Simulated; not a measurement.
# Charge transition levels of the N on the C site in SiC, term by term

Level of theory: DFT LDA, scalar-relativistic, plane waves, PAW. (420 eV cutoff, 2×2×2 k-mesh, shifted by half a step, Gaussian smearing of 0.01 eV, collinear spin in charge 0 alone)

Host crystal, relaxed:

```xyz
2
Lattice="0.0000 2.1646 2.1646 2.1646 0.0000 2.1646 2.1646 2.1646 0.0000" Properties=species:S:1:pos:R:3 pbc="T T T"
Si    3.2468    3.2468    3.2468
C     0.0000    0.0000    0.0000
```

The N on the C site was set at (0.000, 0.000, 0.000) of the host cell, in a supercell of 32 sites (325 Å³), relaxed at fixed cell in each charge q, from a start with the atoms near it displaced at random. The host's Kohn–Sham gap is 1.30 eV and its static dielectric constant 10.3 (mean). For each charge: the supercell's free energy over the neutral one with q electrons exchanged at the valence band top, F(q) − F(0) + qE_v; the image-charge term; and the term that aligns the potential far from the defect with the host's.

| q | F(q) − F(0) + qE_v (eV) | image charge (eV) | alignment (eV) |
| --- | --- | --- | --- |
| +1 | -1.975 | 0.294 | -0.052 |
| 0 | 0.000 | 0.000 | 0.000 |

Problem. Add the terms and find the levels between neighbouring charges, ε(q/q′) = [A(q′) − A(q)]/(q − q′), with and without the two corrections.

Solution. A(q): -1.733 eV for +1, 0.000 eV for 0.
| level | corrected (eV over E_v) | uncorrected (eV) |
| --- | --- | --- |
| (+1/0) | 1.73 | 1.97 |

As a check, a point charge in a simple cubic cell of this volume has q²αe²/(2εL) = 0.289 q² eV (e² = 14.40 eV Å, α = 2.837, L = 6.87 Å); the shape of the real cell can change it somewhat. The term grows as q², so it pushes donor levels down and acceptor levels up. The program doubts the alignment for q = +1, so levels beside it are uncertain by about that term.

Problem. Which of these charges is lowest with the Fermi level at the valence band top, at mid-gap and at the conduction band bottom?

Solution. The line A(q) + qE_F that lies lowest gives the charge: +1 at E_F = 0.00 eV, +1 at E_F = 0.65 eV, +1 at E_F = 1.30 eV. (+1/0) falls outside this Kohn–Sham gap, so the change of charge isn't reached within it; the real gap is usually wider and may hold a localised level, while a level that comes from a carrier in the host's bands only marks the band edge and moves with it. In charge 0 the cell has partly filled levels, from a carrier spread over the host's bands, a defect level that the small cell broadens into a band, or a degenerate defect level, so the levels beside it are doubtful. In charge 0 the extra carrier may sit in the host's bands, sampled away from their edge; a term of -0.43 eV would put the level beside it at that edge (it also undoes corrections that don't apply to a spread carrier) and isn't included above. Charges beyond those computed could lie lower near the band edges.

Cost: 3 runs of about 8.9 core-minutes in all, on AMD EPYC (Zen 3) (shared hosts).